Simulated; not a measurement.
**ZnH₂SO₅ — electric field gradients**

The cell is a computed structure from the Materials Project (it need not be an observed phase), taken as it stands.

```cif
data_ZnH2SO5
_symmetry_space_group_name_H-M 'C2/c'
_symmetry_Int_Tables_number 15
_cell_length_a 6.9024
_cell_length_b 7.7771
_cell_length_c 7.6221
_cell_angle_alpha 90.000
_cell_angle_beta 115.335
_cell_angle_gamma 90.000
loop_
_atom_site_label
_atom_site_type_symbol
_atom_site_symmetry_multiplicity
_atom_site_Wyckoff_symbol
_atom_site_fract_x
_atom_site_fract_y
_atom_site_fract_z
Zn Zn 4 d 0.2500 0.2500 0.5000
H H 8 f 0.4123 0.0417 0.7960
S S 4 e 0.5000 0.5944 0.7500
O9 O 8 f 0.4780 0.7044 0.8991
O13 O 8 f 0.8048 0.9828 0.6584
O17 O 4 e 0.5000 0.1158 0.7500
```

One atom of each set is listed; the run and its k-mesh use a cell of 18 atoms with edges of 5.20, 5.20, 7.62 Å.

The numbers come from a DFT calculation (r2SCAN, plane waves and PAW, scalar-relativistic, 500 eV cutoff, Γ-centred 5×5×4 k-points, Fermi–Dirac smearing 0.02 eV).

Conventions: |V_zz| ≥ |V_yy| ≥ |V_xx|, η = (V_xx − V_yy)/V_zz, C_Q = eQV_zz/h.

⁶⁷Zn: I = 5/2, Q = 122.0 mb; H-2: I = 1, Q = 2.858 mb; ³³S: I = 3/2, Q = -69.40 mb; ¹⁷O: I = 5/2, Q = -25.58 mb. Nuclear quadrupole moments: year-2017 set (Pyykkö).

Problem. Which values are expected at the nuclei?

Solution. 

| site | atoms | first shell | V_zz (10²¹ V/m²) | η | C_Q (MHz) |
| --- | --- | --- | --- | --- | --- |
| Zn | 2 | 6 O at 2.06–2.21 Å | 2.55 | 0.69 | 7.53 |
| H | 4 | 1 O at 1.00 Å; also 1 O at 1.74 Å | 2.83 | 0.07 | 0.195 |
| S | 2 | 4 O at 1.48–1.50 Å | -0.95 | 0.85 | 1.60 |
| O9 | 4 | 1 S at 1.48 Å, 1 Zn at 2.06 Å, angle 137° | 14.79 | 0.17 | -9.15 |
| O13 | 4 | 1 S at 1.50 Å, 1 Zn at 2.12 Å; also 1 H at 1.74 Å | 14.59 | 0.28 | -9.03 |
| O17 | 2 | 2 H at 1.00 Å, 2 Zn at 2.21 Å | 9.90 | 0.89 | -6.13 |

At O9 and O13 V_zz points along the shorter of its two bonds, to S (within 5°) in each case. At H V_zz points along its bond to O (within 2°).

At this cell the principal stresses reach 5 GPa in size with r2SCAN, which can matter for small gradients. The largest force is 0.5 eV/Å, so the atoms aren't at the calculated equilibrium and relaxing them would move these values. With these PAW files V_zz is typically within 2 to 3 % of all-electron values, but misses above 10 % occur on Zn. The lattice is static: at room temperature water may turn and average the couplings of its hydrogen.

Hardware: 1 thread of Arm Neoverse V1 (aarch64; 8 cores open to the job, memory cap 2.5 GiB, no GPU), a shared host with a load of 0.6 a core. Wall time 77 s, CPU time 77 s, peak memory 1 GiB.
